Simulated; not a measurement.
SiC with yttrium replacing C: what each run costs

SiC with yttrium replacing C, cell charge -1. Cell: 54 atoms, space group F-43m, a = 9.245 Å, b = 9.245 Å, c = 9.245 Å, α = 60.00°, β = 60.00°, γ = 60.00°.

All runs are DFT with the program on 1 thread of Intel Xeon 6975P-C (Granite Rapids) (x86_64; 16 cores open to the job, memory cap 3.0 GiB, no GPU), a shared host.

(1) Rank the runs by wall time, shortest first.
A. relaxation of the ions, PBE, 420 eV, 3×3×3 k-points, smearing 0.01 eV
B. single point, PBE, 420 eV, 3×3×3 k-points, smearing 0.01 eV
C. single point at relaxed positions, r2SCAN, 500 eV, 3×3×3 k-points, smearing 0.01 eV

Answers

(1) B (38 s, 1.1 GiB), C (91 s, 2.3 GiB), A (2.8 min, 1.2 GiB).
